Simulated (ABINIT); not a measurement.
# Al in ABINIT: relaxation of the atoms with PBE

Aim: the relaxation of the atoms of Al with PBE.

Everything below comes from runs of ABINIT 10.8.3 (patched build). Logs are shortened: lines on timing, memory, paths and dates and some standing lists are left out, and cuts for length are marked. The log counts tension as positive stress, the text compression.

## Step 1: The slab as given

The cell holds a slab with vacuum, 7 atoms: a = 2.827 Å, b = 2.827 Å, c = 28.779 Å, α = 90.00°, β = 90.00°, γ = 120.00°.

The slab is cut from a database's or a generator's crystal, which needn't be the stable form of the element.

## Step 2: Relaxation of the atoms, PBE

run.abi reads:

```
# Pseudopotentials
pp_dirpath "./"
pseudos "Al.GGA_PBE-JTH.xml"

# Structure
acell 3*1.0 Angstrom
rprim
     2.8270770242     0.0000000000     0.0000000000
    -1.4135385121     2.4483205214     0.0000000000
     0.0000000000     0.0000000000    28.7789896050
ntypat 1
znucl 13
natom 7
typat 1 1 1 1 1 1 1
xcart
     0.0000000000     3.0844368030    14.1729459347
     0.0000000000     0.0000000000    18.5126987059
     2.6712006545     1.5422184478    22.8524514772
     0.0000000000     0.0000000000    27.1922042485
     0.0000000000     3.0844368030    31.5319570197
     0.0000000000     0.0000000000    35.8717097910
     2.6712006545     1.5422184478    40.2114625622
chkprim 0
chksymtnons 0
tolsym 1.0e-6

# Plane-wave basis
ecut 15.0
pawecutdg 30.0
pawxcdev 0

# k points
kptopt 1
ngkpt 11 11 1
nshiftk 1
shiftk 0.0 0.0 0.0

# Exchange and correlation
ixc 11

# Bands and occupations
nband 15
occopt 3
tsmear 0.00183747

# SCF cycle
nstep 120
tolvrs 1.0e-9

# Output
iomode 3
prtwf 0
prtden 0
prteig 0
prtebands 0
enunit 2

# Relaxation
ionmov 22
ntime 60
tolmxf 5.0e-5
```

Potentials or basis: JTH PAW PBE v2.0.

The run is started by

```sh
$ mpirun --bind-to none -np 4 abinit run.abi > log 2>&1
```

run.abo:

```text
.Version 10.8.3 of ABINIT
 Symmetries : space group P-3 m 1 (#164); Bravais hP (primitive hexag.)
================================================================================
 Values of the parameters that define the memory need of the present run
     intxc =       0    ionmov =      22      iscf =      17    lmnmax =       8
     lnmax =       4     mgfft =     192  mpssoang =       2    mqgrid =   13410
     natom =       7  nloc_mem =       2    nspden =       1   nspinor =       1
    nsppol =       1      nsym =      12    n1xccc =       1    ntypat =       1
    occopt =       3   xclevel =       2
       mpw =        3767          nfft =       76800          nkpt =          16
Pmy_natom=         2
 PAW method is used; the additional fine FFT grid is defined by:
   mgfftf=       270    nfftf =    243000
================================================================================
================================================================================

--------------------------------------------------------------------------------
------------- Echo of variables that govern the present computation ------------
--------------------------------------------------------------------------------
 -outvars: echo values of preprocessed input variables --------
            acell      1.8897261259E+00  1.8897261259E+00  1.8897261259E+00 Bohr
              amu      2.69815390E+01
          chkprim           0
      chksymtnons           0
             ecut      1.50000000E+01 Hartree
           enunit           2
           ionmov          22
              ixc          11
         kptrlatt       11    0    0      0   11    0      0    0    1
          kptrlen      5.87664144E+01
            natom           7
            nband          15
            ngfft          20      20     192
          ngfftdg          30      30     270
             nkpt          16
            nstep         120
             nsym          12
            ntime          60
           ntypat           1
           occopt           3
        pawecutdg      3.00000000E+01 Hartree
         pawxcdev           0
           prtden           0
        prtebands           0
           prteig           0
            prtwf           0
            rprim      2.8270770242E+00  0.0000000000E+00  0.0000000000E+00
                      -1.4135385121E+00  2.4483205214E+00  0.0000000000E+00
                       0.0000000000E+00  0.0000000000E+00  2.8778989605E+01
          spgroup         164
           tolsym      1.00000000E-06
           tolvrs      1.00000000E-09
           tsmear      1.83747000E-03 Hartree
            typat      1  1  1  1  1  1  1
           useylm           1
           xangst     -4.3467535985E-10  1.6322136760E+00  7.4999999949E+00
                      -4.3467530719E-10 -4.9679742006E-09  9.7964982608E+00
                       1.4135385117E+00  8.1610683550E-01  1.2092996527E+01
[... 1408 lines left out ...]
comment             : Components of total free energy in Hartree
kinetic             :  5.68559524682741E+00
hartree             :  8.89631922920149E+01
xc                  : -7.42756701545077E+00
Ewald energy        :  7.38382234767664E+01
psp_core            : -3.99378568966647E-01
local_psp           : -1.79937616393375E+02
PAW spherical_terms :  4.57074264029795E+00
internal            : -1.47068083218860E+01
'-kT*entropy'       : -9.13225664783139E-04
total_energy        : -1.47077215475507E+01
total_energy_eV     : -4.00217491828741E+02
...

--- !EnergyTermsDC
iteration_state     : {dtset: 1, itime: 10, icycle: 1, }
comment             : '"Double-counting" decomposition of free energy'
band_energy         : -6.52203029042466E-01
Ewald energy        :  7.38382234767664E+01
psp_core            : -3.99378568966647E-01
xc_dc               : -8.87613073664037E+01
PAW spherical_terms :  1.26783848479400E+00
internal            : -1.47068270028524E+01
'-kT*entropy'       : -9.13225664783139E-04
total_energy_dc     : -1.47077402285172E+01
total_energy_dc_eV  : -4.00218000163734E+02
...

--- !EnergyTermsWithPAWCore
iteration_state     : {dtset: 1, itime: 10, icycle: 1, }
comment             : 'Components of total free energy, including PAW core contributions'
Total energy        : -1.69972785528910E+03
Total energy DC     : -1.69972787397007E+03
Total energy (eV)   : -4.62519511833247E+04
Total energy DC (eV): -4.62519516916597E+04
...

 rms coord change=  3.3074E-03   atom, delta coord (reduced):
     1        0.000000000000      0.000000000000     -0.008258487477
     2        0.000000000000      0.000000000000     -0.005913873262
     3        0.000000000000      0.000000000000     -0.003418283717
     4        0.000000000000      0.000000000000      0.000000000000
     5        0.000000000000      0.000000000000      0.003418283717
     6        0.000000000000      0.000000000000      0.005913873262
     7        0.000000000000      0.000000000000      0.008258487477

 Cartesian components of stress tensor (hartree/bohr^3)
  sigma(1 1)=  1.49358053E-05  sigma(3 2)=  0.00000000E+00
  sigma(2 2)=  1.49358053E-05  sigma(3 1)=  0.00000000E+00
  sigma(3 3)=  1.87123136E-06  sigma(2 1)=  0.00000000E+00

-Cartesian components of stress tensor (GPa)         [Pressure= -3.1130E-01 GPa]
- sigma(1 1)=  4.39426564E-01  sigma(3 2)=  0.00000000E+00
- sigma(2 2)=  4.39426564E-01  sigma(3 1)=  0.00000000E+00
- sigma(3 3)=  5.50535274E-02  sigma(2 1)=  0.00000000E+00

== END DATASET(S) ==============================================================
================================================================================

 -outvars: echo values of variables after computation  --------
            acell      1.8897261259E+00  1.8897261259E+00  1.8897261259E+00 Bohr
           etotal     -1.4707740229E+01
            fcart     -0.0000000000E+00 -6.3852098574E-27  1.4904704896E-05
                      -1.6128449006E-27  1.3302520536E-28 -5.2255842909E-06
                       1.6128449006E-27  1.3302520536E-28 -2.4298022889E-05
                      -0.0000000000E+00  4.7889073931E-27 -2.4200941350E-22
                      -0.0000000000E+00  6.6512602682E-27  2.4298022889E-05
                      -0.0000000000E+00  1.0642016429E-27  5.2255842909E-06
                      -0.0000000000E+00 -6.3852098574E-27 -1.4904704896E-05
            rprim      2.8270770242E+00  0.0000000000E+00  0.0000000000E+00
                      -1.4135385121E+00  2.4483205214E+00  0.0000000000E+00
                       0.0000000000E+00  0.0000000000E+00  2.8778989605E+01
           strten      1.4935805327E-05  1.4935805324E-05  1.8712313611E-06
                       0.0000000000E+00  0.0000000000E+00  0.0000000000E+00
           xangst     -4.3467535985E-10  1.6322136760E+00  7.2623290697E+00
                      -4.3467530719E-10 -4.9679742006E-09  9.6263029637E+00
                       1.4135385117E+00  8.1610683550E-01  1.1994621775E+01
                      -4.3467530719E-10 -4.9679742006E-09  1.4389494793E+01
                      -4.3467535985E-10  1.6322136760E+00  1.6784367810E+01
                      -4.3467530719E-10 -4.9679742006E-09  1.9152686622E+01
                       1.4135385117E+00  8.1610683550E-01  2.1516660516E+01
             xred      3.3333333217E-01  6.6666666464E-01  2.5234829886E-01
                      -1.1683220942E-09 -2.0291355471E-09  3.3449065085E-01
                       6.6666666550E-01  3.3333333130E-01  4.1678397817E-01
                      -1.1683220942E-09 -2.0291355471E-09  4.9999999966E-01
                       3.3333333217E-01  6.6666666464E-01  5.8321602115E-01
                      -1.1683220942E-09 -2.0291355471E-09  6.6550934847E-01
                       6.6666666550E-01  3.3333333130E-01  7.4765170046E-01
 Calculation completed.
```

Run time: 3 min. Hardware: 4 MPI ranks of Arm Neoverse V2, shared host; peak memory 0.6 GiB.

Results:

```yaml
Free_energy: -400.2180 eV
Energy_gained_by_relaxing: 6.3 meV/atom
Ionic_steps: 10
Band_gap_on_the_k_mesh: none (metal or under the smearing width)
Valence_electrons_inside_the_program's_atomic_spheres: Al 0.73, 0.74, 0.75 (radii [1.0074] Å)
```

Step by step:
| step | energy change (eV) | largest force (eV/Å) | pressure (GPa) |
| --- | --- | --- | --- |
| 1 | 0.0000 | 0.1603 | 1.08 |
| 2 | -0.0005 | 0.1564 | 1.09 |
| 3 | 0.1712 | 0.3966 | -2.00 |
| 4 | -0.0241 | 0.1052 | 0.57 |
| 5 | -0.0309 | 0.0997 | 0.40 |
| 6 | -0.0066 | 0.3534 | -0.69 |
| 7 | -0.0408 | 0.0848 | -0.03 |
| 8 | -0.0424 | 0.0666 | -0.12 |
| 9 | -0.0442 | 0.0046 | -0.29 |
| 10 | -0.0442 | 0.0012 | -0.31 |

Final structure:
```
Al
1.0
     2.82708    0.00000    0.00000
    -1.41354    2.44832    0.00000
     0.00000    0.00000   28.77899
Al
7
Direct
  0.33333 0.66667 0.25235
  0.00000 0.00000 0.33449
  0.66667 0.33333 0.41678
  0.00000 0.00000 0.50000
  0.33333 0.66667 0.58322
  0.00000 0.00000 0.66551
  0.66667 0.33333 0.74765
```
